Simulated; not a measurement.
## BP: moving P off its site

BP, F-43m, a = 4.538 Å (as given, not relaxed at this level: -2.0 GPa). The program: PBEsol, PAW, 420 eV, Γ-centred 6×6×6 mesh on 8 atoms, Gaussian smearing 0.05 eV; no spin polarisation.

```
CELL_PARAMETERS angstrom
4.53800 0.00000 0.00000
0.00000 -4.53800 0.00000
0.00000 0.00000 -4.53800
ATOMIC_POSITIONS crystal
B 0.00000 0.50000 0.50000
B 0.50000 0.00000 0.50000
B 0.50000 0.50000 0.00000
B 0.00000 0.00000 0.00000
P 0.75000 0.75000 0.75000
P 0.25000 0.25000 0.75000
P 0.25000 0.75000 0.25000
P 0.75000 0.25000 0.25000
```

Atom 5 (P) moves by x along the unit vector (0.577, 0.577, 0.577), with its periodic images; all else is held. y is the free energy of the cell over the start, F the force along the path summed over the moved atoms.

```
  x (Å) y (meV) F (eV/Å)
-0.3000    781.0      4.50
-0.2250    469.3      3.77
-0.1500    222.0      2.78
-0.0750     58.9      1.52
 0.0000      0.0      0.00
 0.0750     66.4     -1.82
 0.1500    282.8     -4.01
 0.2250    680.3     -6.68
 0.2625        ?         ?
 0.3000   1300.1     -9.97
```

Question: Fit y = c2 x² + c3 x³ + c4 x⁴ to the energies of the other rows, give the force constant, and predict energy and force of the missing row.

Answer: Least squares on the rows shown. y = 11094 x² + 9552.6 x³ + 5192.7 x⁴. The force constant is 2 c2 = 22.2 eV/Å² (for all images moving together, not for a lone atom). The force −dy/dx at the missing row is -8.17 eV/Å (computed -8.23). At x = 0.2625 the fit asked for gives 961.9 meV. The run gave 959.3 meV, so the fit is 2.6 meV too high, within twice the rms miss on the fitted rows (2.1 meV).

Run times: 10 of the runs behind this (PBEsol single point; inputs of 8 atoms) needed 4.6 to 7.7 s of wall time each (median 5.7 s), on 2 threads (processor not recorded). Launch command: `dft run input.yaml --threads 2 --pin off --max-ram 2560MiB --backend cpu --events-out ev --progress --plain --runs-dir out`. The program was a development build.
